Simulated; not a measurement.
Debugging a calculation of Si

Intended: Si, PBE, plane waves and PAW. The input:

```yaml
crystal:
  lattice:
    - [-3.3109, 3.3109, 3.3109]
    - [3.3109, -3.3109, 3.3109]
    - [3.3109, 3.3109, -3.3109]
  atoms:
    - { symbol: Si, position: [0.206, 0.206, 0.206] }
    - { symbol: Si, position: [0.5, 0.0, 0.294] }
    - { symbol: Si, position: [0.294, 0.5, 0.0] }
    - { symbol: Si, position: [0.0, 0.294, 0.5] }
    - { symbol: Si, position: [0.794, 0.794, 0.794] }
    - { symbol: Si, position: [0.5, 0.0, 0.706] }
    - { symbol: Si, position: [0.706, 0.5, 0.0] }
    - { symbol: Si, position: [0.0, 0.706, 0.5] }
basis:
  ecutwfc: 420
kpoints:
  mp_grid: { grid: [1, 1, 1] }
hamiltonian:
  xc: pbe
scf:
  occupations: { method: gaussian, width: 0.1 }
output:
  forces: true
  stress: true
  eigenvalues: true
```

Command:

```bash
dft run input.yaml --threads 2 --pin off --max-ram 5120MiB --backend cpu --events-out ev --progress --plain --runs-dir out
```

From the log (HF is the Harris–Foulkes energy, dr2 the density residual in eV):

```text
Pseudopotential: Si, paw, valence charge 4, recommended cutoff 420 eV (normal)
Crystal: 8 atoms, lattice volume = 145.177 Å³
Basis set: ecut = 420 eV, 2899 PW (Γ), exchange–correlation on 80×80×80 points (8 copies of the dense FFT grid, shifted against one another)
Bands: 24, of which v1, the nominal top of the filled ones, is band 16 counted from 1 (15 counted from 0)
Symmetry: 24 space group operations
Space group: Ia-3 (ITA 206), of the structure as read, at distance tolerance 5.3e-5 Å
k-points: 1
Initial density: superposition of atomic densities, corrected by the library's trained network
SCF iter   1: HF=-5093.441101 eV  Δρ=1.34e-2  dr2=5.19e-1
SCF iter   2: HF=-5093.316415 eV  Δρ=7.35e-3  dr2=1.52e-1
SCF iter   3: HF=-5093.273394 eV  Δρ=1.06e-3  dr2=1.24e-3
SCF iter   4: HF=-5093.273804 eV  Δρ=1.49e-4  dr2=3.81e-5
automatic band count: iteration 4 solves 22 bands in place of 24: the levels show a gap, and the empty bands left out lie too high to hold charge; the band table lists the bands solved (type scf.n_extra_bands for more)
SCF iter   5: HF=-5093.273773 eV  Δρ=2.32e-5  dr2=5.02e-7
SCF iter   6: F=-5093.273773 eV  HF=-5093.273773 eV  Δρ=1.70e-6  dr2=3.08e-9
SCF 1 converged in 6 iterations: F = -5093.273773 eV  dr2 = 3.08e-9
SCF converged after 6 iterations
Free energy (F): -5093.273773 eV
E sigma→0 (E₀):  -5093.273773 eV
Fermi energy:    7.973789 eV
--- Forces (eV/Å), atoms counted from 1 ---
  atom   1  Si     1.12973623     1.12973623     1.12973623
  atom   2  Si    -1.12973623    -1.12973623     1.12973623
  atom   3  Si     1.12973623    -1.12973623    -1.12973623
  atom   4  Si    -1.12973623     1.12973623    -1.12973623
  atom   5  Si    -1.12973623    -1.12973623    -1.12973623
  atom   6  Si     1.12973623     1.12973623    -1.12973623
  atom   7  Si    -1.12973623     1.12973623     1.12973623
  atom   8  Si     1.12973623    -1.12973623     1.12973623
--- Stress (GPa, compression-positive) ---
       -8.495742      -0.000000       0.000000
       -0.000000      -8.495742       0.000000
        0.000000       0.000000      -8.495742
  P = ⅓ Tr σ = -8.4957 GPa (-84.957 kbar)
```

**Question.** The run converged, but its numbers aren't those of the intended crystal and state. Why?

**Answer.** The fault is one k-point for a metal. One point can't sample a Fermi surface. The cure is a converged mesh.

The change to the input:

```diff
 kpoints:
-  mp_grid: { grid: [1, 1, 1] }
+  mp_grid: { grid: [8, 8, 8] }
```

Result of the mended run: a pressure of 0.96 GPa, a largest force of 0.179 eV/Å, no gap. The faulty run's energy lay 1.01 eV per atom lower.

Time of the mended run: 14 s on 2 threads of AMD EPYC (Zen 3), on a shared host, peak memory 0.46 GiB.

This form isn't the element's structure at ambient conditions.